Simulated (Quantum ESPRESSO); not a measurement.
A run of Quantum ESPRESSO 7.5 is set up as follows.

pw.in

```
&CONTROL
  calculation = 'scf'
  prefix = 'pwscf'
  outdir = './tmp'
  pseudo_dir = './pseudo'
  tprnfor = .true.
  tstress = .true.
  disk_io = 'low'
/
&SYSTEM
  ibrav = 0
  nat = 2
  ntyp = 2
  ecutwfc = 60
  ecutrho = 480
  nbnd = 19
  input_dft = 'pz'
  occupations = 'smearing'
  smearing = 'fd'
  degauss = 0.00367493
  nspin = 2
  starting_magnetization(1) = 0.2143
  starting_magnetization(2) = 0
/
&ELECTRONS
  conv_thr = 4d-10
  electron_maxstep = 120
  mixing_beta = 0.3
/
ATOMIC_SPECIES
Nd   144.2420 Nd.paw.z_14.atompaw.wentzcovitch.v1.2.upf
N     14.0070 N.pbe-n-radius_5.UPF
CELL_PARAMETERS angstrom
   0.0000000000    2.5660000000    2.5660000000
   2.5660000000    0.0000000000    2.5660000000
   2.5660000000    2.5660000000    0.0000000000
ATOMIC_POSITIONS angstrom
Nd     2.5660000000    2.5660000000    2.5660000000
N      0.0000000000    0.0000000000    0.0000000000
K_POINTS automatic
9 9 9 0 0 0
```

File bands.in:

```
&CONTROL
  calculation = 'bands'
  prefix = 'pwscf'
  outdir = './tmp'
  pseudo_dir = './pseudo'
  disk_io = 'low'
  verbosity = 'high'
/
&SYSTEM
  ibrav = 0
  nat = 2
  ntyp = 2
  ecutwfc = 60
  ecutrho = 480
  nbnd = 19
  input_dft = 'pz'
  occupations = 'smearing'
  smearing = 'fd'
  degauss = 0.00367493
  nspin = 2
  starting_magnetization(1) = 0.2143
  starting_magnetization(2) = 0
/
&ELECTRONS
  conv_thr = 1d-08
  electron_maxstep = 120
  mixing_beta = 0.3
  diago_full_acc = .true.
/
ATOMIC_SPECIES
Nd   144.2420 Nd.paw.z_14.atompaw.wentzcovitch.v1.2.upf
N     14.0070 N.pbe-n-radius_5.UPF
CELL_PARAMETERS angstrom
   0.0000000000    2.5660000000    2.5660000000
   2.5660000000    0.0000000000    2.5660000000
   2.5660000000    2.5660000000    0.0000000000
ATOMIC_POSITIONS angstrom
Nd     2.5660000000    2.5660000000    2.5660000000
N      0.0000000000    0.0000000000    0.0000000000
K_POINTS crystal
60
 0.0000000000  0.0000000000  0.0000000000 1
 0.0625000000  0.0000000000  0.0625000000 1
 0.1250000000  0.0000000000  0.1250000000 1
 0.1875000000  0.0000000000  0.1875000000 1
 0.2500000000  0.0000000000  0.2500000000 1
 0.3125000000  0.0000000000  0.3125000000 1
 0.3750000000  0.0000000000  0.3750000000 1
 0.4375000000  0.0000000000  0.4375000000 1
 0.5000000000  0.0000000000  0.5000000000 1
 0.5000000000  0.0625000000  0.5625000000 1
 0.5000000000  0.1250000000  0.6250000000 1
 0.5000000000  0.1875000000  0.6875000000 1
 0.5000000000  0.2500000000  0.7500000000 1
 0.4375000000  0.3125000000  0.7500000000 1
 0.3750000000  0.3750000000  0.7500000000 1
 0.3375000000  0.3375000000  0.6750000000 1
 0.3000000000  0.3000000000  0.6000000000 1
 0.2625000000  0.2625000000  0.5250000000 1
 0.2250000000  0.2250000000  0.4500000000 1
 0.1875000000  0.1875000000  0.3750000000 1
 0.1500000000  0.1500000000  0.3000000000 1
 0.1125000000  0.1125000000  0.2250000000 1
 0.0750000000  0.0750000000  0.1500000000 1
 0.0375000000  0.0375000000  0.0750000000 1
 0.0000000000  0.0000000000  0.0000000000 1
 0.0625000000  0.0625000000  0.0625000000 1
 0.1250000000  0.1250000000  0.1250000000 1
 0.1875000000  0.1875000000  0.1875000000 1
 0.2500000000  0.2500000000  0.2500000000 1
 0.3125000000  0.3125000000  0.3125000000 1
 0.3750000000  0.3750000000  0.3750000000 1
 0.4375000000  0.4375000000  0.4375000000 1
 0.5000000000  0.5000000000  0.5000000000 1
 0.5250000000  0.4500000000  0.5250000000 1
 0.5500000000  0.4000000000  0.5500000000 1
 0.5750000000  0.3500000000  0.5750000000 1
 0.6000000000  0.3000000000  0.6000000000 1
 0.6250000000  0.2500000000  0.6250000000 1
 0.5833333333  0.2500000000  0.6666666667 1
 0.5416666667  0.2500000000  0.7083333333 1
 0.5000000000  0.2500000000  0.7500000000 1
 0.5000000000  0.2857142857  0.7142857143 1
 0.5000000000  0.3214285714  0.6785714286 1
 0.5000000000  0.3571428571  0.6428571429 1
 0.5000000000  0.3928571429  0.6071428571 1
 0.5000000000  0.4285714286  0.5714285714 1
 0.5000000000  0.4642857143  0.5357142857 1
 0.5000000000  0.5000000000  0.5000000000 1
 0.4821428571  0.4821428571  0.5357142857 1
 0.4642857143  0.4642857143  0.5714285714 1
 0.4464285714  0.4464285714  0.6071428571 1
 0.4285714286  0.4285714286  0.6428571429 1
 0.4107142857  0.4107142857  0.6785714286 1
 0.3928571429  0.3928571429  0.7142857143 1
 0.3750000000  0.3750000000  0.7500000000 1
 0.6250000000  0.2500000000  0.6250000000 1
 0.5937500000  0.1875000000  0.5937500000 1
 0.5625000000  0.1250000000  0.5625000000 1
 0.5312500000  0.0625000000  0.5312500000 1
 0.5000000000  0.0000000000  0.5000000000 1
```

Potentials or basis: SSSP 1.3 efficiency PBE.

Launch:

```bash
$ OMP_NUM_THREADS=1 pw.x -in pw.in > pw.out
$ OMP_NUM_THREADS=1 pw.x -in bands.in > bands.out
```

Question: Estimate the net moment.

Answer: 2.99 μB per cell.

Question: What does it give for the band gap on the k mesh?

Answer: None (metal or under the smearing width).

Question: What does it give for the absolute moment?

Answer: 3.39 μB per cell.

Levels at the corners of the path, in eV from the Fermi level:
Spin up:
```csv
point,band 9,band 10,band 11,band 12,band 13,band 14
Γ,-0.23,0.12,0.12,0.12,1.43,1.43
X,-0.61,-0.14,0.01,0.01,0.02,0.18
W,-0.17,-0.17,0.01,0.01,0.14,0.18
K,-0.23,-0.15,-0.01,0.03,0.04,0.19
Γ,-0.23,0.12,0.12,0.12,1.43,1.43
L,-0.17,-0.17,-0.11,0.12,0.12,0.13
U,-0.23,-0.15,-0.01,0.03,0.04,0.19
W,-0.17,-0.17,0.01,0.01,0.14,0.18
L,-0.17,-0.17,-0.11,0.12,0.12,0.13
K,-0.23,-0.15,-0.01,0.03,0.04,0.19
U,-0.23,-0.15,-0.01,0.03,0.04,0.19
X,-0.61,-0.14,0.01,0.01,0.02,0.18
```
Spin down:
| point | band 4 | band 5 | band 6 | band 7 | band 8 | band 9 | band 10 | band 11 | band 12 | band 13 |
| --- | --- | --- | --- | --- | --- | --- | --- | --- | --- | --- |
| Γ | -16.32 | -12.88 | -1.18 | -1.18 | -1.18 | 1.47 | 2.22 | 2.22 | 2.22 | 2.68 |
| X | -16.83 | -12.88 | -0.96 | -0.96 | -0.89 | -0.15 | 1.75 | 1.88 | 1.92 | 1.92 |
| W | -17.13 | -12.08 | -2.57 | -1.24 | -1.24 | 1.50 | 1.50 | 1.89 | 1.89 | 1.92 |
| K | -16.69 | -12.17 | -2.21 | -1.73 | -1.13 | 1.13 | 1.70 | 1.86 | 1.90 | 1.91 |
| Γ | -16.32 | -12.88 | -1.18 | -1.18 | -1.18 | 1.47 | 2.22 | 2.22 | 2.22 | 2.68 |
| L | -16.44 | -10.96 | -3.91 | -2.69 | -2.69 | 1.58 | 1.77 | 1.77 | 1.96 | 1.96 |
| U | -16.69 | -12.17 | -2.21 | -1.73 | -1.13 | 1.13 | 1.70 | 1.86 | 1.90 | 1.91 |
| W | -17.13 | -12.08 | -2.57 | -1.24 | -1.24 | 1.50 | 1.50 | 1.89 | 1.89 | 1.92 |
| L | -16.44 | -10.96 | -3.91 | -2.69 | -2.69 | 1.58 | 1.77 | 1.77 | 1.96 | 1.96 |
| K | -16.69 | -12.17 | -2.21 | -1.73 | -1.13 | 1.13 | 1.70 | 1.86 | 1.90 | 1.91 |
| U | -16.69 | -12.17 | -2.21 | -1.73 | -1.13 | 1.13 | 1.70 | 1.86 | 1.90 | 1.91 |
| X | -16.83 | -12.88 | -0.96 | -0.96 | -0.89 | -0.15 | 1.75 | 1.88 | 1.92 | 1.92 |

Caveat: the magnetic or orbital state may not be the lowest; spin-orbit coupling is left out, which moves the levels of the heavy elements; without U or exact exchange the f levels are misplaced, which can close gaps and shift moments and volumes. With open d or f shells a metallic result of LDA can be an artefact of self-interaction; +U or a hybrid may open a gap.

The LDA band structure behind this (2 atoms in its input) took 2.1 min (wall time) on one thread of Intel Xeon Platinum 8488C (Sapphire Rapids). The host was shared with other jobs, which can slow a run.
